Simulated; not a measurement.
**Ca on a Ga site in GaN**

Computed with DFT PBE, scalar-relativistic, plane waves, PAW. (420 eV cutoff, 2×2×2 k-mesh, shifted by half a step, Gaussian smearing of 0.01 eV, collinear spin in charge 0 alone)

Host crystal, relaxed:

```cif
data_structure
_symmetry_space_group_name_H-M 'P 1'
_symmetry_Int_Tables_number 1
_cell_length_a 3.2184
_cell_length_b 3.2184
_cell_length_c 5.2432
_cell_angle_alpha 90.000
_cell_angle_beta 90.000
_cell_angle_gamma 120.000
_cell_volume 47.03
loop_
_atom_site_label
_atom_site_type_symbol
_atom_site_fract_x
_atom_site_fract_y
_atom_site_fract_z
_atom_site_occupancy
Ga1 Ga 0.66667 0.33333 0.49913 1
Ga2 Ga 0.33333 0.66667 0.99913 1
N1 N 0.66667 0.33333 0.87587 1
N2 N 0.33333 0.66667 0.37587 1
```

Supercell of 36 atoms, rows in host cell vectors: -1 -2 -1; -1 1 -1; 2 1 -1. Atoms relax at the host's cell from a start displaced at random by 0.06 Å near the defect, so other minima may exist. The cell is small, so energies carry finite-size errors of tenths of an eV. The host's Kohn–Sham gap is 1.71 eV. Atoms are taken from and returned to the elements' standard states. Charged cells are corrected for image charges with the computed static dielectric tensor (mean 10.9) and aligned with the host's potential at far atoms (alignment terms reach 0.15 eV). No band-filling term is added, and the Fermi level counts from the host's valence band top.

Defect: Ca on a Ga site at (0.667, 0.333, 0.499) of the host cell.

Q: What is the formation energy of the neutral defect?

A: 1.81 eV.

Q: Does the neutral defect carry a moment, and how do its surroundings relax?

A: It changes the cell's moment by 1.00 μB. The nearest neighbours before are 3 N at 1.97 Å, 1 N at 1.98 Å; after relaxation the atoms near the site are 3 N at 2.22 Å, 1 N at 2.25 Å; the largest move is 0.29 Å.

Q: Charges 0, -1 were computed. Which is stable where in the gap?

A: Among the charges computed the stable one is 0 at the valence band top, changing to -1 at 0.26 eV. Levels between neighbouring charges: (0/-1) 0.26 eV.

Cost: 3 runs of about 55 core-minutes in all, on AMD EPYC (Zen 3) (shared hosts).